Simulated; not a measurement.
Point defect: Cu interstitial in GaN

Theory: DFT PBE, scalar-relativistic, plane waves, PAW. (420 eV cutoff, 2×2×2 k-mesh, shifted by half a step, Gaussian smearing of 0.01 eV, collinear spin)

Host crystal, relaxed:

```
CELL_PARAMETERS angstrom
0.00000 2.27424 2.27424
2.27424 0.00000 2.27424
2.27424 2.27424 0.00000
ATOMIC_POSITIONS crystal
Ga 0.00000 0.00000 0.00000
N 0.75000 0.75000 0.75000
```

Supercell of 32 atoms, rows in host cell vectors: -1 3 -1; 3 -1 -1; -1 -1 -1. Atoms relax at the host's cell from a start displaced at random by 0.06 Å near the defect, so other minima may exist. The cell is small, so energies carry finite-size errors of tenths of an eV. The host's Kohn–Sham gap is 1.54 eV. Atoms are taken from and returned to the elements' standard states. Charged cells are corrected for image charges with the computed static dielectric tensor (mean 11.0) and aligned with the host's potential at far atoms (alignment terms reach 0.49 eV; the program doubts the alignment in some charges, where it is up to 0.49 eV). No band-filling term is added, and the Fermi level counts from the host's valence band top.

Starting moments were lost in some runs.

Defect: Cu interstitial set at (0.250, 0.250, 0.250) of the host cell. Before relaxation its nearest neighbours are 4 Ga at 1.97 Å, 6 N at 2.27 Å.

| charge | E_f at the valence band top (eV) | over the neutral state (eV) | moment (μB) | largest move (Å) | atoms near the site |
| --- | --- | --- | --- | --- | --- |
| +1 | 4.10 | -2.80 | 0.00 | 0.23 | 3 Ga at 2.19 Å, 1 Ga at 2.20 Å, 2 N at 2.27 Å, 1 N at 2.28 Å, 1 N at 2.29 Å, 2 N at 2.30 Å |
| 0 | 6.89 | 0.00 | 0.50 | 0.23 | 3 Ga at 2.20 Å, 1 Ga at 2.21 Å, 3 N at 2.28 Å, 3 N at 2.30 Å |

Among the charges computed the stable one is +1 at the valence band top and stays so across the gap. In charge 0 the extra carrier would gain by moving to a band edge of the host, so it isn't bound in the gap. In charge 0 the cell has partly filled bands: a level of the defect may be part filled, the carrier may sit in the host's bands, or levels may cross between the k points, so transitions that involve it are doubtful. Other sites of the defect weren't tried. Fractional moments come from partly filled bands of the small cell.

Run times: 6 of the runs behind this needed 4 to 69 s of wall time each (median 17 s), on 1 to 4 threads of Arm Neoverse V2 or Intel Xeon 6975P-C (Granite Rapids), where recorded. For example: PBE single point (32 atoms), 6 s on 4 threads; PBE relaxation (2 runs, 33 atoms), 62 to 69 s each on 4 threads. Launch command of the longest: `dft run input.yaml --threads 4 --pin off --max-ram 10240MiB --backend cpu --events-out ev --progress --plain --runs-dir out`. Each time covers all that its run computed. Some machines were shared, so the times are rough. The program was a development build.
